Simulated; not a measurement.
A one-shot G0W0 calculation of Cd₂SeS (P3m1) from a database structure with the program, at the level G0W0@r2SCAN with 407 empty bands, a screening cutoff of 140 eV and a 6×6×2 mesh. The cell was relaxed beforehand with r2SCAN.

Input file:
```yaml
crystal:
  lattice:
    - [4.2505758431, 0.0, 0.0]
    - [-2.1252879216, 3.6811066609, 0.0]
    - [0.0, 0.0, 6.9293158912]
  atoms:
    - { symbol: Cd, position: [0.0, 0.0, 0.4893169019] }
    - { symbol: Cd, position: [0.3333333333, 0.6666666667, 0.0105805826] }
    - { symbol: Se, position: [0.3333333333, 0.6666666667, 0.6264328138] }
    - { symbol: S, position: [0.0, 0.0, 0.1216687017] }
kpoints:
  mp_grid: { grid: [6, 6, 2] }
hamiltonian:
  xc: r2scan
scf:
  occupations: { method: fixed }
gw:
  n_empty_bands: 407
  ecut_chi: 140
  qp_bands: [v2, c2]
  qp_kpoints: band_edges
  screening: { model: contour_deformation }
```

Command: `dft run input.yaml --threads 2 --pin off --max-ram 3686MiB --backend cpu --events-out ev --progress --plain --runs-dir out`.

Problem. It ran on 2 threads of Intel(R) Xeon(R) Platinum 8488C (Sapphire Rapids), on a shared host, load about 0.7 per core. About how long did it take, and how much host memory at the peak?

Solution. About 16 min, with a peak of 1.8 GiB.

Main lines of the log:
```
Pseudopotential: Cd, paw, valence charge 20, recommended cutoff 500 eV (meta_gga)
Pseudopotential: Se, paw, valence charge 16, recommended cutoff 500 eV (meta_gga)
Pseudopotential: S, paw, valence charge 6, recommended cutoff 500 eV (meta_gga)
Functional definition: r2SCAN
Crystal: 4 atoms, lattice volume = 108.422 Å³
Basis set: ecut = 500 eV, 2767 PW (Γ)
Bands: 38, of which v1, the nominal top of the filled ones, is band 31 counted from 1 (30 counted from 0)
Symmetry: 6 space group operations
Space group: P3m1 (ITA 156)
k-points: 14 of 72 (time reversal used)
SCF iter   1: HF=-22923.399065 eV  Δρ=5.64e-3  dr2=2.16e-2
SCF iter   2: HF=-22923.416250 eV  Δρ=3.15e-3  dr2=5.31e-3
SCF iter   3: HF=-22923.418250 eV  Δρ=9.01e-4  dr2=6.72e-4
SCF iter   4: HF=-22923.418491 eV  Δρ=1.85e-4  dr2=3.42e-5
SCF iter   5: HF=-22923.418510 eV  Δρ=7.49e-5  dr2=7.63e-6
SCF iter   6: HF=-22923.418515 eV  Δρ=2.54e-5  dr2=5.76e-7
SCF iter   7: HF=-22923.418515 eV  Δρ=6.01e-6  dr2=5.19e-8
SCF 1 converged in 7 iterations: F = -22923.418515 eV  dr2 = 5.19e-8
Free energy (F): -22923.418515 eV
Fermi energy:    6.699315 eV
--- Per-component energies (eV) ---
  E_band       = -1479.234782
  E_kinetic    = 1235.809970
  E_local      = -10688.635650
  E_nonlocal   = -497.559765
  E_hartree    = 5019.946491
  E_xc         = -526.411303
  E_vxc        = -691.587611
  E_paw        = -10747.309987
  E_vpaw       = -921.392551
  E_vtau       = 44.231359
  E_ewald      = -6716.253994
  E_core_change = -3.004078
--- G₀W₀: contour deformation, 7 samples at zero and on the imaginary axis and 1 off it, 72 q-points, 407 empty bands' worth ---
    ik  band        ε_KS         Σx   Σc(E_QP)       V_xc       Z   E_QP_lin       E_QP  E_QP is
     0    30      6.6993   -19.8303     1.7572   -17.5824  0.7626     6.2009     6.2087  root
     0    31      6.6993   -19.8303     1.7572   -17.5824  0.7626     6.2009     6.2087  root
     0    32      7.9142    -8.5576    -3.5230   -12.1353  0.7961     7.9689     7.9688  root
     0    33      9.5665    -8.1215    -3.8293   -12.1403  0.7934     9.7569     9.7560  root
     1    30      6.5140   -19.3247     1.7842   -17.0166  0.7631     5.9810     5.9902  root
     1    31      6.5140   -19.3247     1.7842   -17.0166  0.7631     5.9810     5.9902  root
     1    32      9.4354    -8.4894    -3.8244   -12.4886  0.7868     9.6110     9.6102  root
     1    33      9.7881    -8.7799    -3.7422   -12.6959  0.7890     9.9627     9.9620  root
     2    30      6.3303   -19.7909     1.9972   -17.2647  0.7556     5.7918     5.8013  root
     2    31      6.4960   -19.6343     1.8318   -17.2909  0.7605     5.9758     5.9845  root
     2    32      9.0550    -9.5195    -3.5035   -13.1543  0.7842     9.1868     9.1864  root
     2    33     10.4660    -8.6044    -3.9753   -12.8335  0.7838    10.7216    10.7197  root
     3    30      5.7172   -18.4836     1.9895   -15.9163  0.7544     5.1266     5.1394  root
     3    31      6.2476   -18.9822     1.8505   -16.5846  0.7607     5.6900     5.7005  root
     3    32     10.1984    -8.8244    -3.9995   -13.0534  0.7779    10.4294    10.4279  root
     3    33     10.5327    -8.9467    -3.9286   -13.0973  0.7804    10.7561    10.7547  root
     4    30      5.7750   -18.9352     2.0811   -16.2809  0.7524     5.1896     5.2019  root
     4    31      6.1084   -19.2074     1.9639   -16.6961  0.7563     5.5504     5.5610  root
     4    32     10.1350    -8.6623    -3.9498   -12.8340  0.7797    10.3581    10.3569  root
     4    33     10.7466    -7.6474    -3.9030   -11.7756  0.7894    10.9732    10.9718  root
     5    30      5.3309   -18.3206     2.1160   -15.6077  0.7500     4.7199     4.7339  root
     5    31      5.7735   -18.4125     1.9779   -15.8513  0.7558     5.1772     5.1902  root
     5    32     10.3790    -7.6257    -3.9178   -11.7410  0.7872    10.5775    10.5765  root
     5    33     10.4805    -7.6826    -3.8577   -11.7183  0.7887    10.6593    10.6585  root
     6    30      5.3136   -18.3091     2.1724   -15.5296  0.7490     4.6919     4.7066  root
     6    31      5.9240   -18.9786     2.0180   -16.3986  0.7544     5.3505     5.3620  root
     6    32     10.3818    -8.1144    -3.9946   -12.3556  0.7832    10.6301    10.6284  root
     6    33     10.6286    -7.7441    -3.8363   -11.7929  0.7907    10.8423    10.8411  root
     7    30      5.4081   -18.3769     2.0823   -15.7029  0.7512     4.8027     4.8163  root
     7    31      5.5573   -18.1456     2.0338   -15.5142  0.7533     4.9458     4.9598  root
     7    32     10.1435    -7.2711    -3.8065   -11.2370  0.7923    10.3036    10.3029  root
     7    33     10.2141    -7.5761    -3.7931   -11.5446  0.7927    10.3904    10.3896  root
    13    30      5.3631   -18.7580     2.3065   -15.8649  0.7432     4.7631     4.7765  root
    13    31      5.6285   -18.5380     2.0465   -15.9128  0.7527     5.0373     5.0498  root
    13    32     11.0867    -8.0808    -4.1557   -12.5090  0.7811    11.3614    11.3591  root
    13    33     11.0967    -8.0609    -4.1186   -12.4257  0.7812    11.3447    11.3429  root
```

The points are ik 0 = (0, 0, 0) (Γ), ik 1 = (0, 0, -1/2), ik 2 = (0, 1/6, 0), ik 3 = (0, 1/6, -1/2), ik 4 = (0, 1/3, 0), ik 5 = (0, 1/3, -1/2), ik 6 = (0, -1/2, 0), ik 7 = (0, -1/2, -1/2), ik 13 = (1/3, 1/3, -1/2); band 31 is the last filled one.

Over the mesh points the r2SCAN gap of 1.21 eV becomes a quasiparticle gap of 1.76 eV (direct at Γ), a change of +0.55 eV. Renormalisation factors Z lie between 0.74 and 0.80. G0W0 here is at a finite number of bands, screening cutoff and k mesh, not at the basis limit.

Calculated for a static, non-magnetic cell.

Spin-orbit coupling is left out.

With a shallow d shell on the cation, G0W0 converges slowly in bands and cutoff, so these values are in doubt.
